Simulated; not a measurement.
# BN (P6_3/mmc): a single-point run

Aim: a sound single-point run of BN (P6_3/mmc). The structure is shown as the input types it.

Program: an electronic-structure code. Level of theory: DFT PBE, scalar-relativistic, plane waves, PAW. These are calculated values, not measurements.

2 further runs of the same task are left out: 2 that didn't finish. Runs told in other sessions of the task aren't counted.

**What is known from experiment.**

Q: Is the gap direct or indirect, and at what energy does it appear?

A: In bulk crystals it is indirect. Photoluminescence at 8 K from crystals grown at high pressure and temperature shows phonon-assisted lines at 5.76, 5.79, 5.86 and 5.89 eV, which the authors take as proof of an indirect gap [3]. Reflectance of a bulk crystal at 10 K has a maximum at 6.1 eV, assigned to direct excitons [6]. A film laid down on sapphire by pulsed laser deposition absorbs most strongly near 214 nm at room temperature, and a Tauc plot was read as a direct gap of about 5.95 eV [8]. That reading is doubtful as a band gap, since the Tauc construction assumes band-to-band absorption without excitonic effects and the edge here is strongly excitonic. An exciton lies below the quasiparticle gap of its own kind, direct or indirect, by its binding energy, some tenths of an eV, and the phonon-assisted lines lie lower still by the energy of the emitted phonon.

Q: How wide are the valence bands?

A: Angle-resolved photoemission at 25 K, on a bulk-like flake exfoliated onto Nb-doped TiO₂, gives 6.8 eV for the π band and 19.4 eV for the π and σ bands together [5].

Q: What are the zone-centre phonon frequencies?

A: The high-frequency in-plane E₂g Raman mode lies at 1366.6 ± 0.2 cm⁻¹ as a mean over six bulk crystals [1], and at 1365.46 ± 0.04 cm⁻¹ in a floating-zone crystal of natural isotopic composition at 295 K [2]. The difference of 1.1 cm⁻¹ exceeds both stated errors and may come from spectrometer calibration. The interlayer shear mode of the same floating-zone crystal is at 51.78 ± 0.09 cm⁻¹ [2]. The infrared-active in-plane E₁u TO mode, fitted to room-temperature reflectance of three epitaxial films on sapphire between 8 and 60 nm thick, falls between 1367.15 and 1368.66 cm⁻¹ [7]; strain may contribute to this spread.

Q: How strongly do the layers bind?

A: Force microscopy on small mesas in ambient air at room temperature gives a cohesion energy of 0.326 ± 0.026 J/m² when the layers are pulled apart and 0.372 ± 0.015 J/m² when they are sheared [4]. The authors suggest that a little friction raises the shear result [4]. The first value is therefore the better one to set beside a calculated interlayer binding energy.

Q: What does pressure do?

A: Earlier work quoted in [3] found that the absorption edge moves down by 36 ± 1 meV/GPa up to 2.3 GPa. Other earlier measurements, also quoted there, show the high- and low-frequency E₂g modes rising by about 4 and 5 cm⁻¹/GPa between 0 and 11 GPa, and place the change to wurtzite BN near 13 GPa [3]. That pressure probably marks a kinetic onset on compression, so it is not a test of the enthalpy crossing between the two phases.

Sources

[1] "Raman Signature and Phonon Dispersion of Atomically Thin Boron Nitride" (2020, arXiv:2008.01656)
[2] "Growth of hexagonal BN crystals by traveling-solvent floating zone" (2024, arXiv:2412.17195)
[3] "Spontaneous emission of color centers at 4eV in hexagonal boron nitride under hydrostatic pressure" (2019, arXiv:1905.07985)
[4] "Direct measurements of interfacial adhesion in 2D materials and van der Waals heterostructures in ambient air" (2020, doi:10.1038/s41467-020-19411-7)
[5] "Electronic Structure of Exfoliated and Epitaxial Hexagonal Boron Nitride" (2018, arXiv:1807.11252)
[6] "Direct band-gap crossover in epitaxial monolayer boron nitride" (2019, doi:10.1038/s41467-019-10610-5)
[7] "Temperature induced giant shift of phonon energy in epitaxial boron nitride layers" (2022, arXiv:2204.12905)
[8] "Unidirectional domain growth of hexagonal boron nitride thin films" (2022, arXiv:2208.09469)

This is context; the session makes no direct comparison.

## (1) The system as given

It takes space group P6_3/mmc (No. 194, hexagonal). Conventional cell: a = 2.512 Å, b = 2.512 Å, c = 8.387 Å, α = 90.00°, β = 90.00°, γ = 120.00°. B (site symmetry -6m2) is surrounded by 3 N at 1.45 Å. N (site symmetry -6m2) has 3 B at 1.45 Å in its first shell of neighbours.

As a file:

```
B N
1.0
     2.51218    0.00000    0.00000
    -1.25609    2.17561    0.00000
     0.00000    0.00000    8.38700
B N
2 2
Direct
  0.33333 0.66667 0.25000
  0.66667 0.33333 0.75000
  0.33333 0.66667 0.75000
  0.66667 0.33333 0.25000
```

## (2) Running it

input.yaml

```yaml
crystal:
  lattice:
    - [2.512180781189, 0.0, 0.0]
    - [-1.256090390595, 2.175612375409, 0.0]
    - [0.0, 0.0, 8.3870044136]
  atoms:
    - { symbol: B, position: [0.3333333333333, 0.6666666666667, 0.25] }
    - { symbol: B, position: [0.6666666666667, 0.3333333333333, 0.75] }
    - { symbol: "N", position: [0.3333333333333, 0.6666666666667, 0.75] }
    - { symbol: "N", position: [0.6666666666667, 0.3333333333333, 0.25] }
basis:
  ecutwfc: 420
  ecutrho_ratio: 4
kpoints:
  mp_grid: { grid: [16, 16, 4] }
hamiltonian:
  xc: pbe
scf:
  occupations: { method: fermi_dirac, width: 2.0 }
  max_iter: 100
output:
  forces: true
  stress: true
```

Command:

```console
$ dft run input.yaml --threads 2 --pin off --max-ram 2662MiB --backend cpu --events-out ev --progress --plain --runs-dir out
```

Q: Will this input give a usable result? If not, why, and what should change?

The program finished normally. Convergence says nothing about whether the input makes sense.

In the input, scf.occupations.method is fermi_dirac; scf.occupations.width is 2.0. The width is far wider than usual, so occupations near the Fermi level are blurred and the entropy term grows. A Fermi-Dirac width of 2 eV is an electron temperature of 23200 K.

To check: set scf.occupations.method to gaussian and scf.occupations.width to 0.05.
